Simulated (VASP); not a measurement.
Write the native input for VASP 6.6.1 that does the following.

```
Task                   : single point
Functional             : LDA
Potentials or basis    : VASP PAW LDA potentials, release 64 (Li_sv, Pd)
Cutoff                 : 520 eV
k mesh                 : 15 × 15 × 9
Occupations            : fermi-dirac, width 0.05 eV
Spin                   : no spin polarisation
Dipole correction      : no
Further INCAR settings : ALGO = Normal; EDIFF = 1e-07; NBANDS = 14
```

The structure of LiPd lies in POSCAR:

```
LiPd
1.0
    2.7762261261      0.0000000000      0.0000000000
   -1.3881130630      2.4042823518      0.0000000000
    0.0000000000      0.0000000000      4.1062168200
Li Pd
1 1
Direct
    0.0000000000      0.0000000000      0.0000000000
    0.3333333333      0.6666666667      0.5000000000
```

The cell comes from a database or a generator and needn't be the stable form of this composition.

One way to write it, as run:

INCAR

```
  PREC = Accurate
  ENCUT = 520
  EDIFF = 1E-7
  ISMEAR = -1
  SIGMA = 0.05
  LREAL = False
  LASPH = True
  NELM = 60
  ALGO = Normal
  ISIF = 2
  LWAVE = False
  LCHARG = False
  GGA = CA
  NBANDS = 14
```

KPOINTS

```
Automatic mesh
0
Gamma
  15 15 9
```

Potentials or basis: VASP PAW LDA potentials, release 64 (Li_sv, Pd).

Launch:

```bash
$ cat potpaw_LDA.64/Li_sv/POTCAR potpaw_LDA.64/Pd/POTCAR > POTCAR
$ mpirun -np 1 vasp_std > vasp.out
```

Results of the run:

| Quantity | Value |
| --- | --- |
| Band gap on the k mesh | none (metal or under the smearing width) |

Run time: 42 s on 1 thread of AMD EPYC 7R13 Processor (Zen 3), on a shared host, peak memory 0.14 GiB.
